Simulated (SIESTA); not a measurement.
HgS under changes of volume

One of the cells (25.047 Å³/atom); the others are scaled copies at fixed shape and fractional positions:

```
Hg S
1.0
     0.00000    2.92585    2.92585
     2.92585    0.00000    2.92585
     2.92585    2.92585    0.00000
Hg S
1 1
Cartesian
  0.0000 0.0000 0.0000
  4.3888 4.3888 4.3888
```

Measurements of this composition are mostly on another form, of space group No. 152.

- Program: SIESTA 5.4.2
- Functional: LDA
- Potentials or basis: PseudoDojo 0.4 standard (PBE files, fully relativistic)
- Basis: DZP (energy shift 0.002 Ry)
- Grid cutoff: 800 Ry
- Energy shift: 0.002 Ry
- k mesh: 6 × 6 × 6
- Occupations: fermi-dirac, width 0.05 eV
- Spin: non-collinear spin, zero start, spin-orbit coupling
- Starting moments: [[0.0, 0.0, 0.0], [0.0, 0.0, 0.0]] μB

```tsv
volume (Å³/atom)	energy over the lowest point (meV/atom)	pressure (GPa)
23.544	2.57	1.7
24.045	0.00	0.0
24.546	?	?
25.047	9.11	-2.8
25.548	19.75	-4.0
26.049	33.87	-5.0
26.550	51.17	-6.0
```

Question: What does the run at 24.546 Å³/atom give?

Answer: Energy over the lowest point 2.34 meV/atom; pressure -1.5 GPa.

Worked out: A Birch-Murnaghan fit of order 3 (a polynomial in V^(-2/3)) to the other rows has its minimum at 24.05 Å³/atom with B0 = V·E''(V) = 75 GPa and B' = 4.4. It gives 2.36 meV/atom at 24.546 Å³/atom, against the run's 2.34, and -dE/dV = -1.5 GPa, against -1.5.

Energies are extrapolated to zero smearing.

Caveats: semicore shells carry a single zeta, which can move pressures by several GPa and volumes by a few percent; the potentials were made for another functional, which shifts forces and pressure; the basis of atomic orbitals isn't converged, which shifts pressures, moduli and gaps.

Time and hardware: 7 timed runs behind this (LDA single point with spin-orbit coupling; inputs of 2 atoms) took 70 s to 2.6 min of wall time each (median 84 s), on one thread of Intel Xeon at 2.5 GHz (Skylake/Cascade Lake). Launch command of the longest: `siesta HgS.fdf > HgS.out 2>&1`. The hosts were shared with other jobs.
